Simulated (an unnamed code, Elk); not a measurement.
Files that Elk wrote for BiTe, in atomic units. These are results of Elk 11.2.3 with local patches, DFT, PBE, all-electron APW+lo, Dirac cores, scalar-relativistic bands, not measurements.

```
CELL_PARAMETERS angstrom
0.00000 3.23500 3.23500
3.23500 0.00000 3.23500
3.23500 3.23500 0.00000
ATOMIC_POSITIONS crystal
Bi 0.00000 0.00000 0.00000
Te 0.50000 0.50000 0.50000
```

The cell is COD entry 9008604, as deposited and not checked against the literature; nothing was relaxed.

Settings: a Γ-centred 9×9×9 k mesh, Fermi–Dirac smearing of 0.0816 eV, R·Kmax = 8 on the mean sphere radius, lmax = 10, no spin polarisation; the unnamed code's LAPW agrees with Elk's plain run of this crystal in finding no gap (where the two part, Elk's levels and gaps are left out).

LINENGY.OUT

```
Species : 1 (Bi), atom : 1
 APW functions :
  l = 0, energy derivative = 0 :   0.1500000000    
  l = 1, energy derivative = 0 :   0.1500000000    
  l = 2, energy derivative = 0 :   0.1500000000    
  l = 3, energy derivative = 0 :   0.1500000000    
  l = 4, energy derivative = 0 :   0.1500000000    
  l = 5, energy derivative = 0 :   0.1500000000    
  l = 6, energy derivative = 0 :   0.1500000000    
  l = 7, energy derivative = 0 :   0.1500000000    
  l = 8, energy derivative = 0 :   0.1500000000    
  l = 9, energy derivative = 0 :   0.1500000000    
  l = 10, energy derivative = 0 :   0.1500000000    
 local-orbital functions :
  l.o. = 1, l = 0, energy derivative = 0 :   0.1500000000    
  l.o. = 1, l = 0, energy derivative = 1 :   0.1500000000    
  l.o. = 2, l = 1, energy derivative = 0 :   0.1500000000    
  l.o. = 2, l = 1, energy derivative = 1 :   0.1500000000    
  l.o. = 3, l = 2, energy derivative = 0 :   0.1500000000    
  l.o. = 3, l = 2, energy derivative = 1 :   0.1500000000    
  l.o. = 4, l = 2, energy derivative = 0 :   0.1500000000    
  l.o. = 4, l = 2, energy derivative = 0 :  -0.6238300637    
  l.o. = 5, l = 0, energy derivative = 0 :   0.1500000000    
  l.o. = 5, l = 0, energy derivative = 0 :  -0.5102042968E-01
Species : 2 (Te), atom : 1
 APW functions :
  l = 0, energy derivative = 0 :   0.1500000000    
  l = 1, energy derivative = 0 :   0.1500000000    
  l = 2, energy derivative = 0 :   0.1500000000    
  l = 3, energy derivative = 0 :   0.1500000000    
  l = 4, energy derivative = 0 :   0.1500000000    
  l = 5, energy derivative = 0 :   0.1500000000    
  l = 6, energy derivative = 0 :   0.1500000000    
  l = 7, energy derivative = 0 :   0.1500000000    
  l = 8, energy derivative = 0 :   0.1500000000    
  l = 9, energy derivative = 0 :   0.1500000000    
  l = 10, energy derivative = 0 :   0.1500000000    
 local-orbital functions :
  l.o. = 1, l = 0, energy derivative = 0 :   0.1500000000    
  l.o. = 1, l = 0, energy derivative = 1 :   0.1500000000    
  l.o. = 2, l = 1, energy derivative = 0 :   0.1500000000    
  l.o. = 2, l = 1, energy derivative = 1 :   0.1500000000    
  l.o. = 3, l = 2, energy derivative = 0 :   0.1500000000    
  l.o. = 3, l = 2, energy derivative = 1 :   0.1500000000    
  l.o. = 4, l = 2, energy derivative = 0 :   0.1500000000    
  l.o. = 4, l = 2, energy derivative = 0 :   -1.145732256    
  l.o. = 5, l = 0, energy derivative = 0 :   0.1500000000    
  l.o. = 5, l = 0, energy derivative = 0 :  -0.1961966919E-01
```

EVALCORE.OUT

```
Species :    1 (Bi), atom :    1
 n =  1, l =  0, k =  1 :   -3326.293017    
 n =  2, l =  0, k =  1 :   -596.7944709    
 n =  2, l =  1, k =  1 :   -573.2823937    
 n =  2, l =  1, k =  2 :   -488.0154928    
 n =  3, l =  0, k =  1 :   -143.7609117    
 n =  3, l =  1, k =  1 :   -133.1585179    
 n =  3, l =  1, k =  2 :   -114.0660200    
 n =  3, l =  2, k =  2 :   -96.73756517    
 n =  3, l =  2, k =  3 :   -92.69108189    
 n =  4, l =  0, k =  1 :   -32.71325789    
 n =  4, l =  1, k =  1 :   -28.10590546    
 n =  4, l =  1, k =  2 :   -23.40085548    
 n =  4, l =  2, k =  2 :   -15.92035050    
 n =  4, l =  2, k =  3 :   -15.04241786    
 n =  4, l =  3, k =  3 :   -5.335784824    
 n =  4, l =  3, k =  4 :   -5.134005204    
 n =  5, l =  0, k =  1 :   -5.414403971    
 n =  5, l =  1, k =  1 :   -3.818845807    
 n =  5, l =  1, k =  2 :   -2.913200999    
Species :    2 (Te), atom :    1
 n =  1, l =  0, k =  1 :   -1161.157330    
 n =  2, l =  0, k =  1 :   -177.6836849    
 n =  2, l =  1, k =  1 :   -166.4465019    
 n =  2, l =  1, k =  2 :   -156.3589433    
 n =  3, l =  0, k =  1 :   -35.05448676    
 n =  3, l =  1, k =  1 :   -30.43562241    
 n =  3, l =  1, k =  2 :   -28.55540305    
 n =  3, l =  2, k =  2 :   -20.41145733    
 n =  3, l =  2, k =  3 :   -20.01829622    
 n =  4, l =  0, k =  1 :   -5.652279330    
 n =  4, l =  1, k =  1 :   -4.065281979    
 n =  4, l =  1, k =  2 :   -3.708461190
```

Problem. The reference level, the Fermi level, lies at 0.22270 Ha. How far below it, in eV, is the 3d3/2 level of the first atom?

Solution. 2638.4 eV.

Wall-clock with 2 atoms in the input: unnamed code, 11 s, on one thread (processor not recorded). Time covers all that its run computed. The unnamed code was a development build.
